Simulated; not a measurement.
**PdRh under changes of volume**

One of the cells (14.811 Å³/atom); the others are scaled copies at fixed shape and fractional positions:

```
Pd Rh
1.0
     1.37921    0.79629    4.49525
    -1.37921    0.79629    4.49525
     0.00000   -1.59258    4.49525
Pd Rh
1 1
Direct
  0.00000 0.00000 0.00000
  0.50000 0.50000 0.50000
```

The cell comes from a database or a generator and needn't be the stable form of this composition.

* Program: an electronic-structure code
* Functional: PBE
* Potentials or basis: built-in PAW
* Cutoff: 420 eV (not typed: the program's choice for these potentials)
* k mesh: 11 × 11 × 11
* Occupations: fermi-dirac, width 0.05 eV
* Spin: no spin polarisation

| volume (Å³/atom) | energy over the lowest point (meV/atom) | pressure (GPa) |
| --- | --- | --- |
| 13.922 | 26.08 | 12.5 |
| 14.218 | 8.29 | 7.0 |
| 14.515 | 0.00 | 2.2 |
| 14.811 | 0.10 | -2.0 |
| 15.107 | 7.57 | -5.8 |
| 15.403 | 21.50 | -9.0 |
| 15.699 | ? | ? |

What does the run at 15.699 Å³/atom give?

Energy over the lowest point 41.12 meV/atom; pressure -11.9 GPa.

Worked out: A Birch-Murnaghan fit of order 3 (a polynomial in V^(-2/3)) to the other rows has its minimum at 14.66 Å³/atom with B0 = V·E''(V) = 210 GPa and B' = 5.3 at fixed shape and positions, which overstates the stiffness. It gives 41.12 meV/atom at 15.699 Å³/atom, against the run's 41.12, and -dE/dV = -12.0 GPa, against -11.9.

Energies are extrapolated to zero smearing.

Cost: 7 timed runs behind this (PBE single point; inputs of 2 atoms) needed 1.8 to 2.7 s of wall time each (median 1.9 s), on 2 threads of Arm Neoverse V2. Launch command: `dft run input.yaml --threads 2 --pin off --max-ram 5120MiB --backend cpu --events-out ev --progress --plain --runs-dir out`. The hosts were shared with other jobs. The program was a development build.
